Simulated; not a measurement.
# MoSe2 (P6_3/mmc): settings compared, part 2 of 2

Earlier steps stand in the parts before.

## 4. Single point, PBE

Contents of input.yaml:

```yaml
crystal:
  lattice:
    - [3.288, 0.0, 0.0]
    - [-1.644, 2.8474915276, 0.0]
    - [0.0, 0.0, 12.9]
  atoms:
    - { symbol: Mo, position: [0.6666666667, 0.3333333333, 0.75] }
    - { symbol: Mo, position: [0.3333333333, 0.6666666667, 0.25] }
    - { symbol: Se, position: [0.6666666667, 0.3333333333, 0.375] }
    - { symbol: Se, position: [0.3333333333, 0.6666666667, 0.875] }
    - { symbol: Se, position: [0.6666666667, 0.3333333333, 0.125] }
    - { symbol: Se, position: [0.3333333333, 0.6666666667, 0.625] }
hamiltonian:
  xc: pbe
  pseudopotentials: { kind: paw }
kpoints:
  mp_grid: { grid: [9, 9, 2] }
scf:
  occupations: { method: gaussian, width: 0.012 }
output:
  forces: true
  stress: true
  eigenvalues: true
  write_density: true
  write_potential: true
  elf: true
  volumetric_format: npy
```

Potentials or basis: built-in PAW.

Run with:

```console
> dft run input.yaml --threads 2 --pin off --max-ram 5632MiB --backend cpu --events-out ev --progress --plain --runs-dir out
```

The log of the run:

```text
Warning: RAYON_NUM_THREADS=2 ignored (pool sized by the plan → 2); use --threads N
Engine: dft, x86_64-unknown-linux-gnu
Pseudopotentials: kind: paw
Pseudopotential: Mo, paw, valence charge 14, recommended cutoff 420 eV (normal), Mo.paw
Pseudopotential: Se, paw, valence charge 16, recommended cutoff 420 eV (normal), Se.paw
Functional definition: PBE
  parameter kappa = 0.804
  parameter beta = 0.06672455060314922
  exchange = pbe_x(kappa = kappa, mu = beta*pi^2/3)
  correlation = pbe_c(beta = beta)
Crystal: 6 atoms, lattice volume = 120.777 Å³
Basis set: ecut = 420 eV, 2395 PW (Γ), exchange–correlation on 48×48×180 points (8 copies of the dense FFT grid, shifted against one another)
Bands: 56, of which v1, the nominal top of the filled ones, is band 46 counted from 1 (45 counted from 0)
Symmetry: 24 space group operations
Space group: P63/mmc (ITA 194), of the structure as read, at distance tolerance 4.9e-5 Å
k-points: 24 of 162
Non-local potential: Mo, projectors of the file, l = 0: 3, l = 1: 2, l = 2: 2, l = 3: 1
Non-local potential: Se, projectors of the file, l = 0: 2, l = 1: 2, l = 2: 3, l = 3: 1
PAW form: soft (Blöchl's): semilocal exchange-correlation on the pseudo side does not see the compensation charge
PAW one-centre angular grid: Mo, 590 points (default); XC on 64 Gauss nodes
PAW one-centre angular grid: Se, 590 points (default); XC on 64 Gauss nodes
Initial density: superposition of atomic densities (neutral atoms: chi_scale 0, normalization atom), corrected by the library's trained network
Initial wavefunctions: pseudopotential atomic-orbital guess
Functional: x = pbe(κ = 0.804, μ = 0.2195149727645171), c = pbe(β = 0.06672455060314922)
SCF iter   1: F=—  HF=-31792.206292 eV  |F-HF|=—  |Δ(HF+E_count)|=         —  Δρ=4.89e-3  dr2=7.76e-3  ethr=1.77e-3  ⟨swp⟩=6.5  Hψ=4764  notcnv=0  defer=1
preconditioner: auto → Resta (q_TF=auto, 2.607 Å⁻¹)  ε∞=6.3  [insulator: Δε(μ)=0.895 eV  Ē_g=8.801 eV  σ=0.012 eV  W_gap=1.00  n_scr=40 (ndim 8)  ℏωp=20.3 eV  f_vac=0.059  D(μ)=0.00/eV (n_scr^D=0)  ε∞_Penn≈6.3]
SCF iter   2: F=—  HF=-31792.215252 eV  |F-HF|=—  |Δ(HF+E_count)|=   8.96e-3  Δρ=2.81e-3  dr2=2.42e-3  ethr=8.44e-6  ⟨swp⟩=2.1  Hψ=2242  notcnv=0  defer=47
SCF iter   3: F=—  HF=-31792.219309 eV  |F-HF|=—  |Δ(HF+E_count)|=   4.06e-3  Δρ=9.53e-4  dr2=1.72e-3  ethr=2.63e-6  ⟨swp⟩=2.1  Hψ=1998  notcnv=0  defer=47
SCF iter   4: F=—  HF=-31792.219295 eV  |F-HF|=—  |Δ(HF+E_count)|=   1.41e-5  Δρ=1.12e-4  dr2=9.17e-6  ethr=1.86e-6  ⟨swp⟩=2.2  Hψ=1815  notcnv=0  defer=47
SCF iter   5: F=—  HF=-31792.219287 eV  |F-HF|=—  |Δ(HF+E_count)|=   8.16e-6  Δρ=3.36e-5  dr2=1.61e-6  ethr=9.97e-9  ⟨swp⟩=2.1  Hψ=2301  notcnv=0  defer=47
SCF iter   6: F=—  HF=-31792.219288 eV  |F-HF|=—  |Δ(HF+E_count)|=   1.17e-6  Δρ=9.22e-6  dr2=2.60e-7  ethr=1.75e-9  ⟨swp⟩=2.0  Hψ=1736  notcnv=0  defer=47
SCF iter   7: F=-31792.219288 eV  HF=-31792.219288 eV  |F-HF|=2.46e-8  |Δ(HF+E_count)|=   9.64e-8  Δρ=3.00e-6  dr2=2.23e-8  ethr=1.09e-10  ⟨swp⟩=13.0  Hψ=9740  notcnv=0
SCF 1 converged in 7 iterations: F = -31792.219288 eV  dr2 = 2.23e-8
SCF converged after 7 iterations
Free energy (F): -31792.219288 eV
Harris-Foulkes:  -31792.219288 eV  (|F-HF|=2.46e-8)
Internal energy: -31792.219288 eV  (E = F + TS)
E sigma→0 (E₀):  -31792.219288 eV
Fermi energy:    13.031199 eV
--- Per-component energies (eV) ---
  E_band       = -1628.653150
  E_kinetic    = 1365.638554
  E_local      = -12145.328345  (includes V_loc(G=0)·N_el)
  E_nonlocal   = -2095.764366
  E_hartree    = 5758.085800
  E_xc         = -788.295278
  E_vxc        = -856.830538  (∫ρ·V_xc dr)
  E_paw        = -14048.186951  (= ΣΔE_a)
  E_vpaw       = 587.477589  (= ΣTr[D̂ρ^β])
  E_aug_tail   = -0.002290  (compensation charges beyond the density's cutoff)
  E_ewald      = -9838.366413
  E_smearing   = -0.000000  (= −TS)
  E_closure    = -0.000000  (closes the sum)
  Σ components = -31792.219288   (vs F -31792.219288, Δ=0.00e0)
--- Forces (eV/Å), atoms counted from 1 ---
  atom   1  Mo     0.00000000     0.00000000     0.00000000
  atom   2  Mo    -0.00000000    -0.00000000    -0.00000000
  atom   3  Se    -0.00000000    -0.00000000     1.10240065
  atom   4  Se     0.00000000     0.00000000     1.10240065
  atom   5  Se     0.00000000    -0.00000000    -1.10240065
  atom   6  Se     0.00000000     0.00000000    -1.10240065
  max |Σ_I F_I| component: 4.63e-18 eV/Å
--- Stress (GPa, compression-positive) ---
        6.226821       0.000000       0.000000
        0.000000       6.226821       0.000000
        0.000000       0.000000      11.651854
  P = ⅓ Tr σ = 8.0352 GPa (80.352 kbar)
--- Band table (eV; the first three rows and the last of 24) ---
  k-point 0: bands = ["-48.6999", "-48.6999", "-35.3231", "-35.3231", "-35.3231", "-35.3231", "-35.3225", "-35.3225", "-35.3225", "-35.3225", "-35.2820", "-35.2820", "-35.2818", "-35.2818", "-35.2806", "-35.2806", "-35.2804", "-35.2804", "-35.2656", "-35.2654", "-35.2624", "-35.2621", "-22.8761", "-22.8761", "-22.6986", "-22.6986", "-22.6986", "-22.6986", "-2.4974", "-2.2650", "-1.3879", "-1.0165", "5.9268", "6.9428", "9.2793", "9.6527", "9.6527", "9.6654", "9.6654", "10.7185", "10.7185", "10.7573", "10.7573", "11.5061", "11.7089", "12.5873", "14.9952", "14.9952", "15.0458", "15.0458", "15.2805", "15.2805", "15.4553", "15.4553", "17.7652", "18.1525"]
  k-point 1: bands = ["-48.6999", "-48.6999", "-35.3231", "-35.3231", "-35.3231", "-35.3231", "-35.3225", "-35.3225", "-35.3225", "-35.3225", "-35.2819", "-35.2819", "-35.2819", "-35.2819", "-35.2805", "-35.2805", "-35.2805", "-35.2805", "-35.2655", "-35.2655", "-35.2622", "-35.2622", "-22.8761", "-22.8761", "-22.6986", "-22.6986", "-22.6986", "-22.6986", "-2.3975", "-2.3975", "-1.1876", "-1.1876", "6.3505", "6.3505", "9.6589", "9.6589", "9.6589", "9.6589", "10.2259", "10.2259", "10.7379", "10.7379", "10.7379", "10.7379", "12.3914", "12.3914", "15.0125", "15.0125", "15.0125", "15.0125", "15.3755", "15.3755", "15.3755", "15.3755", "17.9897", "17.9897"]
  k-point 2: bands = ["-48.6971", "-48.6971", "-35.3230", "-35.3229", "-35.3226", "-35.3226", "-35.3225", "-35.3225", "-35.3220", "-35.3220", "-35.2821", "-35.2820", "-35.2819", "-35.2818", "-35.2809", "-35.2807", "-35.2806", "-35.2804", "-35.2654", "-35.2652", "-35.2621", "-35.2619", "-22.8685", "-22.8685", "-22.7319", "-22.7319", "-22.7060", "-22.7060", "-2.3236", "-2.0942", "-1.2932", "-0.9392", "6.1305", "7.1396", "8.9958", "9.2334", "9.2634", "9.8235", "9.8453", "10.1043", "10.4425", "10.4899", "10.8340", "11.5157", "11.8901", "12.2764", "14.6331", "14.6936", "14.7364", "14.9605", "14.9959", "15.2081", "15.2343", "15.3485", "18.6583", "18.9850"]
  k-point 23: bands = ["-48.6721", "-48.6721", "-35.3210", "-35.3210", "-35.3200", "-35.3200", "-35.3198", "-35.3198", "-35.3195", "-35.3195", "-35.2838", "-35.2838", "-35.2825", "-35.2825", "-35.2817", "-35.2817", "-35.2810", "-35.2810", "-35.2632", "-35.2632", "-35.2597", "-35.2597", "-22.9127", "-22.9127", "-22.8712", "-22.8712", "-22.8032", "-22.8032", "-0.2948", "-0.2948", "-0.1511", "-0.1511", "6.7763", "6.7763", "7.3689", "7.3689", "7.9259", "7.9259", "8.3365", "8.3365", "9.2526", "9.2526", "9.9793", "9.9793", "12.0020", "12.0020", "13.4771", "13.4771", "14.7971", "14.7971", "15.3087", "15.3087", "16.5706", "16.5706", "18.7749", "18.7749"]
```

It took 11 s on 2 threads of Intel Xeon at 2.50GHz (Skylake/Cascade Lake), shared host; peak memory 0.5 GiB.

What came out:

* Free energy: -31792.2193 eV
* Pressure: 8.0 GPa
* Largest force: 1.102 eV/Å
* Band gap on the k mesh: 0.89 eV, indirect (least direct gap 1.38 eV)

Forces in eV/Å, atoms in the order of the input:
```
Mo   0.000  0.000  0.000
Mo   0.000  0.000  0.000
Se   0.000  0.000  1.102
Se   0.000  0.000  1.102
Se   0.000  0.000 -1.102
Se   0.000  0.000 -1.102
```

Caveat: odd divisions of the mesh miss points on the zone boundary, where band edges often lie, so the gap on the mesh can be too wide; the cell's inner coordinates are idealised or old, which leaves forces on the atoms; this functional lacks dispersion, which binds the layers, so the pressure and a relaxed spacing across them are unreliable.

## 5. The runs side by side

```csv
task,level,cell,smearing,gap on the mesh (eV),pressure (GPa),relaxed volume (Å³/atom)
relaxation of cell and atoms,revPBE,relaxed,fermi-dirac 0.05 eV,1.39,0.0,29.82
relaxation of cell and atoms,BLYP,relaxed,fermi-dirac 0.05 eV,1.23,0.0,34.45
single point,PBE,as given,gaussian 0.012 eV,0.89,8.0,-
```

Alike in all rows: potentials or basis built-in PAW; no spin polarisation; k mesh 9 × 9 × 2; cutoff (eV) 420.

Caveats: odd divisions of the mesh miss points on the zone boundary, where band edges often lie, so the gap on the mesh can be too wide; the volume moved by over 15 % (some runs); the plane-wave basis is chosen anew once the cell has moved, so the energies of steps on either side of that aren't comparable (some runs); this functional lacks dispersion, which binds the layers, so the pressure and a relaxed spacing across them are unreliable, and here the layers came unbound (some runs); the PAW data sets come from PBE, with cores solved anew for the run's functional, which leaves a small shift of forces and pressure (some runs); the volume moved by +48 % from the deposited cell, more than functionals usually miss (some runs); the volume moved by +71 % from the deposited cell, more than functionals usually miss (some runs).

Total energies depend on the potentials used, so only differences within one code and one set of settings carry meaning.
